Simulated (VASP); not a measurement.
A run of VASP 6.6.1:

INCAR

```
SYSTEM = CrAgS2
ALGO = Fast
EDIFF = 1E-7
ENCUT = 520
GGA = PS
ISIF = 2
ISMEAR = 0
ISPIN = 2
LASPH = .True.
LCHARG = .False.
LDAU = .True.
LDAUJ = 0.7 0 0
LDAUL = 2 -1 -1
LDAUPRINT = 1
LDAUTYPE = 1
LDAUU = 3 0 0
LMAXMIX = 4
LORBIT = 11
LREAL = .False.
LWAVE = .False.
MAGMOM = 3 0 0 0
NBANDS = 30
NELM = 150
PREC = Accurate
SIGMA = 0.05
```

KPOINTS

```
k-points
0
Gamma
  6 6 6
  0 0 0
```

File POSCAR:

```
CrAgS2
1.0
    1.7486987600      1.0096117000      6.8270012800
   -1.7486987600      1.0096117000      6.8270012800
    0.0000000000     -2.0192234000      6.8270012800
Cr Ag S
1 1 2
Direct
    0.0000000000      0.0000000000      0.0000000000
    0.1560000000      0.1560000000      0.1560000000
    0.2713000000      0.2713000000      0.2713000000
    0.7341000000      0.7341000000      0.7341000000
```

Potentials or basis: VASP PAW PBE potentials, release 64 (Cr_pv, Ag, S).

Run with:

```console
$ cat potpaw_PBE.64/Cr_pv/POTCAR potpaw_PBE.64/Ag/POTCAR potpaw_PBE.64/S/POTCAR > POTCAR
$ mpirun -np 1 vasp_std > vasp.out
```

Hardware: 1 thread of AMD EPYC 7R43 64-Core Processor (Zen 3) (shared host).

Task: How long does it take, and how much memory?

Result: Run time: 11 min on 1 thread of AMD EPYC 7R43 64-Core Processor (Zen 3), on a shared host, peak memory 0.54 GiB. Counts: scf iterations 17, k points 32.
